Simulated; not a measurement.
**NaCrO₂: do energies and stresses tell the same story?**

Level of theory: DFT PBE+U, scalar-relativistic, plane waves, PAW.

Plane waves to 420 eV, a k mesh through Γ of 9×9×9 on the computed 4-atom cell and Gaussian smearing (0.02 eV); U_eff Cr 3.70 eV on the d shells (Löwdin-orthogonalised atomic orbitals); collinear spin from starting moments 0 2.8 0 0 μB.

Relaxed cell: R-3m, a = 3.036 Å, b = 3.036 Å, c = 16.036 Å, α = 90.00°, β = 90.00°, γ = 120.00°, 4 atoms in the primitive cell. Whether it is the stable form of this composition wasn't checked.

Energies at zero smearing and pressures from the stress tensor, at volumes with shape and atoms relaxed:
| V (Å³/atom) | E − E(first) (meV/atom) | P (GPa) |
| --- | --- | --- |
| 9.387 | 0.00 | 20.11 |
| 9.707 | -33.64 | 13.77 |
| 10.027 | -55.60 | 8.42 |
| 10.347 | -67.76 | 3.88 |
| 10.667 | -71.56 | 0.03 |
| 10.987 | -68.28 | -3.21 |
| 11.307 | -59.05 | -5.97 |
| 11.734 | -38.94 | -9.01 |

Check P = −dE/dV between neighbouring volumes, and get the bulk modulus from the pressures alone.

With 1 eV/Å³ = 160.2 GPa:
| middle V (Å³/atom) | −ΔE/ΔV (GPa) | mean P (GPa) |
| --- | --- | --- |
| 9.547 | 16.841 | 16.942 |
| 9.867 | 10.995 | 11.093 |
| 10.187 | 6.087 | 6.149 |
| 10.507 | 1.904 | 1.958 |
| 10.827 | -1.643 | -1.590 |
| 11.147 | -4.623 | -4.594 |
| 11.521 | -7.552 | -7.494 |

The two differ by 0.10 GPa at most. The mean of two end pressures misses the average over a step by about ΔV² P″/12, up to 0.09 GPa here; with that taken off 0.02 GPa remains. Around V = 10.667 Å³/atom, the two neighbours give B = −V ΔP/ΔV = 10.667 × 7.10 / 0.640 = 118.3 GPa, against B0 = 117.4 GPa from the Birch–Murnaghan fit of the energies.

The state reached may not be the lowest one. The cell holds one magnetic atom, so it can only be ferromagnetic; an antiferromagnetic order may lie lower.

Only this magnetic start was tried.

Cost: 9 runs of about 9.7 core-minutes in all, on Arm Neoverse V1 (shared hosts).